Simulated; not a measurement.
Input and command of a plane-wave DFT calculation:

```yaml
crystal:
  lattice:
    - [11.75194528, 0.0, 0.0]
    - [0.0, 11.75194528, 0.0]
    - [0.0, 0.0, 11.75194528]
  atoms:
    - { symbol: Hf, position: [0.12786654, 0.12786654, 0.12786654] }
    - { symbol: Hf, position: [0.87213346, 0.87213346, 0.87213346] }
    - { symbol: Hf, position: [0.37213346, 0.87213346, 0.62786654] }
    - { symbol: Hf, position: [0.87213346, 0.62786654, 0.37213346] }
    - { symbol: Hf, position: [0.62786654, 0.12786654, 0.37213346] }
    - { symbol: Hf, position: [0.12786654, 0.37213346, 0.62786654] }
    - { symbol: Hf, position: [0.62786654, 0.37213346, 0.87213346] }
    - { symbol: Hf, position: [0.37213346, 0.62786654, 0.12786654] }
    - { symbol: Br, position: [0.99052115, 0.50530481, 0.25288227] }
    - { symbol: Br, position: [0.00947885, 0.49469519, 0.74711773] }
    - { symbol: Br, position: [0.50947885, 0.49469519, 0.75288227] }
    - { symbol: Br, position: [0.00947885, 0.00530481, 0.24711773] }
    - { symbol: Br, position: [0.25288227, 0.99052115, 0.50530481] }
    - { symbol: Br, position: [0.49052115, 0.50530481, 0.24711773] }
    - { symbol: Br, position: [0.99052115, 0.99469519, 0.75288227] }
    - { symbol: Br, position: [0.74711773, 0.00947885, 0.49469519] }
    - { symbol: Br, position: [0.49052115, 0.99469519, 0.74711773] }
    - { symbol: Br, position: [0.75288227, 0.50947885, 0.49469519] }
    - { symbol: Br, position: [0.50947885, 0.00530481, 0.25288227] }
    - { symbol: Br, position: [0.24711773, 0.49052115, 0.50530481] }
    - { symbol: Br, position: [0.24711773, 0.00947885, 0.00530481] }
    - { symbol: Br, position: [0.75288227, 0.99052115, 0.99469519] }
    - { symbol: Br, position: [0.74711773, 0.49052115, 0.99469519] }
    - { symbol: Br, position: [0.25288227, 0.50947885, 0.00530481] }
    - { symbol: Br, position: [0.50530481, 0.25288227, 0.99052115] }
    - { symbol: Br, position: [0.49469519, 0.74711773, 0.00947885] }
    - { symbol: Br, position: [0.00530481, 0.24711773, 0.00947885] }
    - { symbol: Br, position: [0.99469519, 0.75288227, 0.99052115] }
    - { symbol: Br, position: [0.99469519, 0.74711773, 0.49052115] }
    - { symbol: Br, position: [0.00530481, 0.25288227, 0.50947885] }
    - { symbol: Br, position: [0.49469519, 0.75288227, 0.50947885] }
    - { symbol: Br, position: [0.50530481, 0.24711773, 0.49052115] }
    - { symbol: Br, position: [0.24793615, 0.24793615, 0.24793615] }
    - { symbol: Br, position: [0.75206385, 0.75206385, 0.75206385] }
    - { symbol: Br, position: [0.25206385, 0.75206385, 0.74793615] }
    - { symbol: Br, position: [0.75206385, 0.74793615, 0.25206385] }
    - { symbol: Br, position: [0.74793615, 0.24793615, 0.25206385] }
    - { symbol: Br, position: [0.24793615, 0.25206385, 0.74793615] }
    - { symbol: Br, position: [0.74793615, 0.25206385, 0.75206385] }
    - { symbol: Br, position: [0.25206385, 0.74793615, 0.24793615] }
basis:
  ecutwfc: 420
kpoints:
  mp_grid: { grid: [2, 2, 2] }
hamiltonian:
  xc: pbe
scf:
  occupations: { method: gaussian, width: 0.02 }
output:
  forces: true
  stress: true
  eigenvalues: true
relax:
  adjacent_minimum: "off"
  f_tol: 0.01
  max_steps: 80
  cell: { stress_tol: 0.05 }
```

```bash
dft run input.yaml --threads 4 --pin off --max-ram 10240MiB --backend cpu --events-out ev --progress --plain --runs-dir out
```

Processor: Intel(R) Xeon(R) Platinum 8488C (Sapphire Rapids), 4 threads, on a host shared with other jobs.

Estimate time, memory and problem size.

About 4.5 min on 4 threads of Intel(R) Xeon(R) Platinum 8488C (Sapphire Rapids) (shared host), peak memory 8.4 GiB. It solves 260 bands at 4 k points (the mesh reduced by the symmetry that the task leaves, which can be less than the crystal's) with about 39607 plane waves (on the last cell), in 76 SCF iterations over 9 ionic steps.
